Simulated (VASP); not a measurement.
The system is TaRu.

```
CELL_PARAMETERS angstrom
1.65412 -2.34161 0.00000
1.65412 2.34161 0.00000
0.00000 0.00000 4.16242
ATOMIC_POSITIONS crystal
Ta 0.50000 0.50000 0.50000
Ru 0.00000 0.00000 0.00000
```

The cell comes from a database or a generator and needn't be the stable form of this composition.

```yaml
Program: VASP 6.6.1
Task: relaxation of cell and atoms
Functional: PBEsol
Potentials_or_basis: VASP PAW PBE potentials, release 64 (Ta_pv, Ru_pv)
Cutoff: 600 eV
k_mesh: 8 × 8 × 6
Occupations: fermi-dirac, width 0.05 eV
Spin: no spin polarisation
```

At the start: pressure -8.6 GPa; volume 16.12 Å³/atom.

**Question.** How do energy, volume and symmetry change on relaxing?

**Answer.** Over 6 steps the energy falls by 16.2 meV/atom and the volume is 15.55 Å³/atom (-3.6 %); space group Cmmm (No. 65, to 0.05 Å).

Step by step:
```csv
step,energy change (eV),largest force (eV/Å),pressure (GPa),volume (Å³)
1,0.0000,0.0000,-8.58,32.24
2,0.2034,0.0000,29.80,28.38
3,-0.0310,0.0000,-0.28,31.17
4,-0.0311,0.0000,0.03,31.13
5,-0.0324,0.0000,-0.01,31.10
6,-0.0324,0.0000,0.00,31.10
```

Final structure:
```yaml
crystal:
  lattice:
    - [1.63975, -2.29783, 0.00000]
    - [1.63975, 2.29783, 0.00000]
    - [0.00000, 0.00000, 4.12698]
  atoms:
    - { symbol: Ta, position: [0.50000, 0.50000, 0.50000] }
    - { symbol: Ru, position: [0.00000, 0.00000, 0.00000] }
```

Caveat: the PAW data sets were made with another functional, which shifts forces and pressure a little.

Run time: the PBEsol cell relaxation behind this (2 atoms in its input) took 2.8 min on one MPI rank of Intel Xeon Platinum 8259CL (Skylake/Cascade Lake). The command was `mpirun -np 1 vasp_std > vasp.out`. The host was shared with other jobs, which can slow a run.
